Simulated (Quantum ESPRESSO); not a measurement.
# AlCu (Pm-3m) in Quantum ESPRESSO: a series of runs, part 2 of 2

Quantum ESPRESSO 7.5.

## Step 3: Single point, LDA, 12.66 Å³/atom

pw.in

```
&CONTROL
  calculation = 'scf'
  prefix = 'pwscf'
  outdir = './tmp'
  pseudo_dir = './pseudo'
  tstress = .true.
  disk_io = 'nowf'
/
&SYSTEM
  ibrav = 0
  nat = 2
  ntyp = 2
  ecutwfc = 56
  ecutrho = 448
  nbnd = 18
  occupations = 'smearing'
  smearing = 'fd'
  degauss = 0.00367493
/
&ELECTRONS
  conv_thr = 4d-10
  electron_maxstep = 120
  mixing_beta = 0.5
/
ATOMIC_SPECIES
Cu    63.5460 cu_lda_v1.2.uspp.F.UPF
Al    26.9815 al_lda_v1.uspp.F.UPF
CELL_PARAMETERS angstrom
   2.9363181771    0.0000000000    0.0000000000
   0.0000000000    2.9363181771    0.0000000000
   0.0000000000    0.0000000000    2.9363181771
ATOMIC_POSITIONS crystal
Cu     0.5000000000    0.5000000000    0.5000000000
Al     0.0000000000    0.0000000000    0.0000000000
K_POINTS automatic
9 9 9 0 0 0
```

Potentials or basis: GBRV 1.5 LDA.

Run with:

```console
> OMP_NUM_THREADS=1 pw.x -in pw.in > pw.out
```

pw.out:

```text
This program is part of the open-source Quantum ESPRESSO suite
     for quantum simulation of materials; please cite
[... 9 lines left out ...]
     --------------------
     sticks:   dense  smooth     PW     G-vecs:    dense   smooth      PW
     Sum        1101     553    177                27369     9771    1743

     Using Slab Decomposition

     bravais-lattice index     =            0
     lattice parameter (alat)  =       5.5488  a.u.
     unit-cell volume          =     170.8464 (a.u.)^3
     number of atoms/cell      =            2
     number of atomic types    =            2
     number of electrons       =        22.00
     number of Kohn-Sham states=           18
     kinetic-energy cutoff     =      56.0000  Ry
     charge density cutoff     =     448.0000  Ry
     scf convergence threshold =      4.0E-10
     mixing beta               =       0.5000
     number of iterations used =            8  plain     mixing
     Exchange-correlation= SLA  PZ   NOGX NOGC
[... 106 lines left out ...]
     estimated scf accuracy    <       8.27018107 Ry
[... 127 lines left out ...]
     iteration # 20     ecut=    56.00 Ry     beta= 0.50
     Davidson diagonalization with overlap
     ethr =  9.19E-12,  avg # of iterations =  1.8

     End of self-consistent calculation

          k = 0.0000 0.0000 0.0000 (  1213 PWs)   bands (ev):

   -99.9297 -57.7542 -57.7542 -57.7542   1.4222   8.2025   8.2025   9.3387
     9.3387   9.3387  17.3420  17.3420  17.3420  19.9884  19.9884  23.9076
    32.2817  32.2817
[... 201 lines left out ...]
   -99.9280 -57.7629 -57.7628 -57.7628   7.5401   7.6897   7.6897   9.6934
     9.6934  12.5561  13.8794  13.8794  15.2232  16.3246  16.3246  17.2297
    19.1007  37.7574

     the Fermi energy is    13.3706 ev

!    total energy              =    -410.21761406 Ry
     estimated scf accuracy    <          1.5E-10 Ry
     smearing contrib. (-TS)   =      -0.00049654 Ry
     internal energy E=F+TS    =    -410.21711752 Ry

     The total energy is F=E-TS. E is the sum of the following terms:
     one-electron contribution =    -345.04271379 Ry
     hartree contribution      =     183.04368991 Ry
     xc contribution           =     -42.54963858 Ry
     ewald contribution        =    -205.66845505 Ry

     convergence has been achieved in  20 iterations

     Computing stress (Cartesian axis) and pressure

          total   stress  (Ry/bohr**3)                   (kbar)     P=      -15.03
  -0.00010214   0.00000000   0.00000000          -15.03        0.00        0.00
   0.00000000  -0.00010214   0.00000000            0.00      -15.03        0.00
   0.00000000   0.00000000  -0.00010214            0.00        0.00      -15.03

=------------------------------------------------------------------------------=
   JOB DONE.
=------------------------------------------------------------------------------=
```

Run time: 28 s. Hardware: 1 thread of Intel Xeon at 2.70GHz, shared host; peak memory 0.15 GiB.

What came out:

* Free energy: -5581.2950 eV
* Pressure: -1.5 GPa
* Band gap on the k mesh: none (metal or under the smearing width)

## Step 4: Single point, LDA, 12.93 Å³/atom

pw.in, as its differences from that of step 3:

```diff
@@ -28,5 +28,5 @@
 CELL_PARAMETERS angstrom
-   2.9363181771    0.0000000000    0.0000000000
-   0.0000000000    2.9363181771    0.0000000000
-   0.0000000000    0.0000000000    2.9363181771
+   2.9569971555    0.0000000000    0.0000000000
+   0.0000000000    2.9569971555    0.0000000000
+   0.0000000000    0.0000000000    2.9569971555
 ATOMIC_POSITIONS crystal
```

Run with:

```console
> OMP_NUM_THREADS=1 pw.x -in pw.in > pw.out
```

Run time: 28 s. Hardware: 1 thread of Intel Xeon at 2.70GHz, shared host; peak memory 0.15 GiB.

The run converged. Its results:

- Free energy: -5581.2861 eV
- Pressure: -4.1 GPa
- Band gap on the k mesh: none (metal or under the smearing width)

## Step 5: Single point, LDA, 13.20 Å³/atom

pw.in, as its differences from that of step 4:

```diff
@@ -28,5 +28,5 @@
 CELL_PARAMETERS angstrom
-   2.9569971555    0.0000000000    0.0000000000
-   0.0000000000    2.9569971555    0.0000000000
-   0.0000000000    0.0000000000    2.9569971555
+   2.9773908838    0.0000000000    0.0000000000
+   0.0000000000    2.9773908838    0.0000000000
+   0.0000000000    0.0000000000    2.9773908838
 ATOMIC_POSITIONS crystal
```

Run with:

```console
> OMP_NUM_THREADS=1 pw.x -in pw.in > pw.out
```

Wall time 31 s (1 thread of Intel Xeon at 2.70GHz, shared host); peak memory 0.16 GiB.

The run converged. Its results:

| Item | Value |
| --- | --- |
| Free energy | -5581.2690 eV |
| Pressure | -6.5 GPa |
| Band gap on the k mesh | none (metal or under the smearing width) |

## Step 6: Single point, LDA, 13.47 Å³/atom

pw.in, as its differences from that of step 5:

```diff
@@ -28,5 +28,5 @@
 CELL_PARAMETERS angstrom
-   2.9773908838    0.0000000000    0.0000000000
-   0.0000000000    2.9773908838    0.0000000000
-   0.0000000000    0.0000000000    2.9773908838
+   2.9975090000    0.0000000000    0.0000000000
+   0.0000000000    2.9975090000    0.0000000000
+   0.0000000000    0.0000000000    2.9975090000
 ATOMIC_POSITIONS crystal
```

Potentials or basis: GBRV 1.5 LDA.

Run with:

```console
> OMP_NUM_THREADS=1 pw.x -in pw.in > pw.out
```

It took 35 s on 1 thread of Intel Xeon at 2.70GHz, shared host; peak memory 0.16 GiB.

The run converged. Its results:

```yaml
Free_energy: -5581.2447 eV
Pressure: -8.5 GPa
Band_gap_on_the_k_mesh: none (metal or under the smearing width)
```

## Step 7: Single point, LDA, 13.74 Å³/atom

pw.in, as its differences from that of step 6:

```diff
@@ -28,5 +28,5 @@
 CELL_PARAMETERS angstrom
-   2.9975090000    0.0000000000    0.0000000000
-   0.0000000000    2.9975090000    0.0000000000
-   0.0000000000    0.0000000000    2.9975090000
+   3.0173606315    0.0000000000    0.0000000000
+   0.0000000000    3.0173606315    0.0000000000
+   0.0000000000    0.0000000000    3.0173606315
 ATOMIC_POSITIONS crystal
```

Run with:

```console
> OMP_NUM_THREADS=1 pw.x -in pw.in > pw.out
```

Run time: 38 s. Hardware: 1 thread of Intel Xeon at 2.70GHz, shared host; peak memory 0.16 GiB.

It converged, with:

```
Free energy            : -5581.2139 eV
Pressure               : -10.2 GPa
Band gap on the k mesh : none (metal or under the smearing width)
```

## Step 8: Single point, LDA, 14.01 Å³/atom

pw.in, as its differences from that of step 7:

```diff
@@ -28,5 +28,5 @@
 CELL_PARAMETERS angstrom
-   3.0173606315    0.0000000000    0.0000000000
-   0.0000000000    3.0173606315    0.0000000000
-   0.0000000000    0.0000000000    3.0173606315
+   3.0369544314    0.0000000000    0.0000000000
+   0.0000000000    3.0369544314    0.0000000000
+   0.0000000000    0.0000000000    3.0369544314
 ATOMIC_POSITIONS crystal
```

Run with:

```console
> OMP_NUM_THREADS=1 pw.x -in pw.in > pw.out
```

It took 29 s on 1 thread of Intel Xeon at 2.70GHz, shared host; peak memory 0.16 GiB.

The run converged. Its results:

```yaml
Free_energy: -5581.1776 eV
Pressure: -11.8 GPa
Band_gap_on_the_k_mesh: none (metal or under the smearing width)
```

## Step 9: Single point, LDA, 14.27 Å³/atom

pw.in, as its differences from that of step 8:

```diff
@@ -28,5 +28,5 @@
 CELL_PARAMETERS angstrom
-   3.0369544314    0.0000000000    0.0000000000
-   0.0000000000    3.0369544314    0.0000000000
-   0.0000000000    0.0000000000    3.0369544314
+   3.0562986117    0.0000000000    0.0000000000
+   0.0000000000    3.0562986117    0.0000000000
+   0.0000000000    0.0000000000    3.0562986117
 ATOMIC_POSITIONS crystal
```

Potentials or basis: GBRV 1.5 LDA.

Run with:

```console
> OMP_NUM_THREADS=1 pw.x -in pw.in > pw.out
```

It took 39 s on 1 thread of Intel Xeon at 2.70GHz, shared host; peak memory 0.17 GiB.

It converged, with:

```yaml
Free_energy: -5581.1362 eV
Pressure: -13.2 GPa
Band_gap_on_the_k_mesh: none (metal or under the smearing width)
```

## Step 10: Equation of state, LDA

This step only gathers the single runs of the series.

What came out:

| Property | Result |
| --- | --- |
| Equilibrium volume | 12.53 Å³/atom (rough: see the caveat) |
| Bulk modulus | 136 GPa (rough) |

Energy against volume, from the lowest point:
| volume (Å³/atom) | energy (meV/atom) |
| --- | --- |
| 12.658 | 0.00 |
| 12.928 | 4.44 |
| 13.197 | 12.97 |
| 13.466 | 25.12 |
| 13.736 | 40.52 |
| 14.005 | 58.70 |
| 14.274 | 79.39 |

Caveat: the minimum lies near or beyond the end of the volumes run.
